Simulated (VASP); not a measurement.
# SnPt3 (so) (Pm-3m) in VASP: single point with PBEsol

Aim: the single point of SnPt3 (so) with PBEsol.

Program: VASP 6.6.1. These are calculated values, not measurements. Logs are shortened: lines on timing, memory, paths and dates and some standing lists are left out, and cuts for length are marked.

## (1) The crystal as given

Symmetry: Pm-3m, No. 221, cubic system. Conventional cell: a = 4.005 Å, b = 4.005 Å, c = 4.005 Å, α = 90.00°, β = 90.00°, γ = 90.00°. Sn (site symmetry m-3m) is surrounded by 12 Pt at 2.83 Å. Pt (site symmetry 4/mmm) has 4 Sn at 2.83 Å and 8 Pt at 2.83 Å as nearest neighbours.

## (2) Single point, PBEsol, non-collinear spin, zero start, spin-orbit coupling

File INCAR:

```
SYSTEM = SnPt3
PREC = Accurate ; ENCUT = 520
EDIFF = 1E-6 ; ISMEAR = 0
SIGMA = 0.1 ; LREAL = .False.
LASPH = .True. ; NELM = 150
ALGO = Fast ; ISIF = 2
LWAVE = .False. ; LCHARG = .True.
LNONCOLLINEAR = .True. ; MAGMOM = 0 0 0 0 0 0 0 0 0 0 0 0
LORBIT = 11 ; LSORBIT = .True.
GGA_COMPAT = .False. ; LORBMOM = .True.
LMAXMIX = 4 ; GGA = PS
LVHAR = .True. ; NBANDS = 58
```

File KPOINTS:

```
regular mesh
0
Gamma
  10 10 10
  0 0 0
```

File POSCAR:

```
SnPt3
1.0
    4.0053265106      0.0000000000      0.0000000000
    0.0000000000      4.0053265106      0.0000000000
    0.0000000000      0.0000000000      4.0053265106
Sn Pt
1 3
Direct
    0.0000000000      0.0000000000      0.0000000000
    0.0000000000      0.5000000000      0.5000000000
    0.5000000000      0.0000000000      0.5000000000
    0.5000000000      0.5000000000      0.0000000000
```

Potentials or basis: VASP PAW PBE potentials, release 64 (Sn_d, Pt).

Run with:

```bash
cat potpaw_PBE.64/Sn_d/POTCAR potpaw_PBE.64/Pt/POTCAR > POTCAR
mpirun -np 1 vasp_ncl > vasp.out
```

OUTCAR:

```text
SYSTEM = SnPt3
   PREC = Accurate
   ENCUT = 520
   EDIFF = 1E-6
   ISMEAR = 0
   LREAL = .False.
   LASPH = .True.
   NELM = 150
   ISIF = 2
   LNONCOLLINEAR = .True.
   LORBIT = 11
   LSORBIT = .True.
   GGA = PS

 ion  position               nearest neighbor table
   1  0.000  0.000  0.000-   2 2.83   3 2.83   4 2.83   2 2.83   3 2.83   2 2.83   4 2.83   2 2.83
                             3 2.83   4 2.83   3 2.83   4 2.83
   2  0.000  0.500  0.500-   1 2.83   3 2.83   4 2.83   1 2.83   4 2.83   1 2.83   3 2.83   1 2.83
                             3 2.83   4 2.83   4 2.83   3 2.83
   3  0.500  0.000  0.500-   1 2.83   2 2.83   4 2.83   1 2.83   4 2.83   2 2.83   4 2.83   4 2.83
                             1 2.83   2 2.83   1 2.83   2 2.83
   4  0.500  0.500  0.000-   1 2.83   2 2.83   3 2.83   2 2.83   3 2.83   1 2.83   3 2.83   3 2.83
                             1 2.83   2 2.83   2 2.83   1 2.83

  LATTYP: Found a simple cubic cell.
 ALAT       =     4.0053265106

  Lattice vectors:

 A1 = (   4.0053265106,   0.0000000000,   0.0000000000)
 A2 = (   0.0000000000,   4.0053265106,   0.0000000000)
 A3 = (   0.0000000000,   0.0000000000,   4.0053265106)

Analysis of symmetry for initial positions (statically):
=====================================================================
 Subroutine PRICEL returns:
 Original cell was already a primitive cell.

 Routine SETGRP: Setting up the symmetry group for a
 simple cubic supercell.

 Subroutine GETGRP returns: Found 48 space group operations
 (whereof 48 operations were pure point group operations)
 out of a pool of 48 trial point group operations.

The static configuration has the point symmetry O_h .

Analysis of symmetry for dynamics (positions and initial velocities):
=====================================================================
 Subroutine PRICEL returns:
 Original cell was already a primitive cell.

 Routine SETGRP: Setting up the symmetry group for a
 simple cubic supercell.

 Subroutine GETGRP returns: Found 48 space group operations
 (whereof 48 operations were pure point group operations)
 out of a pool of 48 trial point group operations.

The dynamic configuration has the point symmetry O_h .

Analysis of structural, dynamic, and magnetic symmetry:
=====================================================================
 Subroutine PRICEL returns:
 Original cell was already a primitive cell.

 Routine SETGRP: Setting up the symmetry group for a
 simple cubic supercell.

 Subroutine GETGRP returns: Found 48 space group operations
 (whereof 48 operations were pure point group operations)
 out of a pool of 48 trial point group operations.

The overall configuration has the point symmetry O_h .

 Subroutine INISYM returns: Found 48 space group operations
 (whereof 48 operations are pure point group operations),
 and found     1 'primitive' translations

[... 1614 lines left out ...]

 orbital moment (x)

 # of ion     p       d       tot
 ----------------------------------------
  1         0.000   0.000   0.000
  2         0.000   0.000   0.000
  3        -0.000   0.000   0.000
  4         0.000  -0.000  -0.000
 ----------------------------------------
            0.000   0.000   0.000

 orbital moment (y)

 # of ion     p       d       tot
 ----------------------------------------
  1         0.000   0.000   0.000
  2         0.000  -0.000  -0.000
  3        -0.000   0.000   0.000
  4         0.000   0.000   0.000
 ----------------------------------------
           -0.000  -0.000  -0.000

 orbital moment (z)

 # of ion     p       d       tot
 ----------------------------------------
  1         0.000  -0.000  -0.000
  2         0.000  -0.000  -0.000
  3         0.000  -0.000  -0.000
  4         0.000   0.000   0.000
 ----------------------------------------
            0.000  -0.000  -0.000

 Spin-Orbit-Coupling matrix elements

 Ion:    1  E_soc:     -0.1043457
 l=   1
     0.0000000    -0.0108727    -0.0108727
    -0.0108727     0.0000000    -0.0108727
    -0.0108727    -0.0108727     0.0000000
 l=   2
     0.0000000    -0.0013459     0.0000000    -0.0013459    -0.0051723
    -0.0013459     0.0000000    -0.0038792    -0.0013459    -0.0012931
     0.0000000    -0.0038792     0.0000000    -0.0038792     0.0000000
    -0.0013459    -0.0013459    -0.0038792     0.0000000    -0.0012931
    -0.0051723    -0.0012931     0.0000000    -0.0012931     0.0000000
 l=   3
     0.0000000     0.0000000     0.0000000     0.0000000     0.0000000     0.0000000     0.0000000
     0.0000000     0.0000000     0.0000000     0.0000000     0.0000000     0.0000000     0.0000000
     0.0000000     0.0000000     0.0000000     0.0000000     0.0000000     0.0000000     0.0000000
     0.0000000     0.0000000     0.0000000     0.0000000     0.0000000     0.0000000     0.0000000
[... 49 lines left out ...]
 l=   2
     0.0000000    -0.0164844     0.0000000    -0.0164844    -0.0614563
    -0.0164844     0.0000000    -0.0510068    -0.0157197    -0.0214834
     0.0000000    -0.0510068     0.0000000    -0.0510068     0.0000000
    -0.0164844    -0.0157197    -0.0510068     0.0000000    -0.0214834
    -0.0614563    -0.0214834     0.0000000    -0.0214834     0.0000000
 l=   3
     0.0000000     0.0000000     0.0000000     0.0000000     0.0000000     0.0000000     0.0000000
     0.0000000     0.0000000     0.0000000     0.0000000     0.0000000     0.0000000     0.0000000
     0.0000000     0.0000000     0.0000000     0.0000000     0.0000000     0.0000000     0.0000000
     0.0000000     0.0000000     0.0000000     0.0000000     0.0000000     0.0000000     0.0000000
     0.0000000     0.0000000     0.0000000     0.0000000     0.0000000     0.0000000     0.0000000
     0.0000000     0.0000000     0.0000000     0.0000000     0.0000000     0.0000000     0.0000000
     0.0000000     0.0000000     0.0000000     0.0000000     0.0000000     0.0000000     0.0000000

 total charge

# of ion       s       p       d       tot
------------------------------------------
    1        1.060   1.119  10.149  12.328
    2        0.607   0.583   8.146   9.336
    3        0.607   0.583   8.146   9.336
    4        0.607   0.583   8.146   9.336
--------------------------------------------------
tot          2.881   2.868  34.587  40.336

 magnetization (x)

# of ion       s       p       d       tot
------------------------------------------
    1       -0.000  -0.000   0.000  -0.000
    2        0.000   0.000  -0.000   0.000
    3       -0.000   0.000  -0.000  -0.000
    4       -0.000   0.000  -0.000   0.000
--------------------------------------------------
tot         -0.000   0.000  -0.000  -0.000

 magnetization (y)

# of ion       s       p       d       tot
------------------------------------------
    1        0.000   0.000  -0.000   0.000
    2       -0.000  -0.000   0.000  -0.000
    3       -0.000   0.000   0.000  -0.000
    4        0.000   0.000   0.000   0.000
--------------------------------------------------
tot          0.000   0.000   0.000   0.000

 magnetization (z)

# of ion       s       p       d       tot
------------------------------------------
    1       -0.000   0.000  -0.000  -0.000
    2       -0.000   0.000  -0.000  -0.000
    3        0.000   0.000   0.000   0.000
    4        0.000   0.000   0.000   0.000
--------------------------------------------------
tot         -0.000   0.000  -0.000  -0.000
```

OSZICAR:

```text
N       E                     dE             d eps       ncg     rms          rms(c)
DAV:   1     0.488097959674E+03    0.48810E+03   -0.19897E+04  7294   0.207E+03
DAV:   2     0.465844776973E+02   -0.44151E+03   -0.41636E+03  6800   0.606E+02
DAV:   3    -0.247411577894E+02   -0.71326E+02   -0.66566E+02  7058   0.175E+02
DAV:   4    -0.288629350761E+02   -0.41218E+01   -0.40599E+01  7466   0.473E+01
DAV:   5    -0.289879659267E+02   -0.12503E+00   -0.12486E+00  7864   0.825E+00    0.216E+01
RMM:   6    -0.279515461112E+02    0.10364E+01   -0.24241E+00  7599   0.928E+00    0.111E+01
RMM:   7    -0.278241802083E+02    0.12737E+00   -0.45507E-01  8750   0.468E+00    0.471E+00
RMM:   8    -0.278134027436E+02    0.10777E-01   -0.60028E-02  9265   0.161E+00    0.171E+00
RMM:   9    -0.278130129769E+02    0.38977E-03   -0.13770E-02 10118   0.890E-01    0.245E-01
RMM:  10    -0.278125181566E+02    0.49482E-03   -0.41062E-03  9256   0.570E-01    0.102E-01
RMM:  11    -0.278126508533E+02   -0.13270E-03   -0.16110E-03 10206   0.258E-01    0.478E-02
RMM:  12    -0.278126821453E+02   -0.31292E-04   -0.36025E-04 11413   0.115E-01    0.223E-02
RMM:  13    -0.278126839006E+02   -0.17553E-05   -0.40088E-05 11189   0.330E-02    0.512E-03
RMM:  14    -0.278126839731E+02   -0.72575E-07   -0.36951E-06  7177   0.122E-02
   1 F= -.27812684E+02 E0= -.27809508E+02  d E =-.635171E-02  mag=    -0.0000     0.0000     0.0000
```

stdout:

```text
POSCAR found type information on POSCAR SnPt
 POSCAR found :  2 types and       4 ions
 scaLAPACK will be used
 -----------------------------------------------------------------------------
|                                                                             |
|                                                                             |
|     You enforced a specific xc type in the INCAR file but a different       |
|     I HOPE YOU KNOW WHAT YOU ARE DOING!                                     |
|                                                                             |
 -----------------------------------------------------------------------------

 LDA part: xc-table for (Slater+PW92), standard interpolation
 POSCAR, INCAR and KPOINTS ok, starting setup
 FFT: planning ... GRIDC
 FFT: planning ... GRID_SOFT
 FFT: planning ... GRID
 WAVECAR not read
 entering main loop
WARNING in EDDRMM: call to ZHEGV failed, returncode =   8  4     51
WARNING in EDDRMM: call to ZHEGV failed, returncode =   8  4     52
WARNING in EDDRMM: call to ZHEGV failed, returncode =   6  3     46
```

Run time: 4.5 min. Hardware: 1 thread of Intel Xeon 6975P-C (Granite Rapids), shared host; peak memory 0.46 GiB.

What came out:

```yaml
Free_energy: -27.8127 eV
Pressure: 0.2 GPa
Net_moment: 0.00 μB per cell
Valence_electrons_inside_the_program's_atomic_spheres: Sn 12.33; Pt 9.34
```

Moments on the atoms (μB; x, y, z):
```
Sn  0.00 0.00 0.00
Pt  0.00 0.00 0.00
Pt  0.00 0.00 0.00
Pt  0.00 0.00 0.00
```

Caveat: the PAW data sets were made with another functional, which shifts forces and pressure a little.
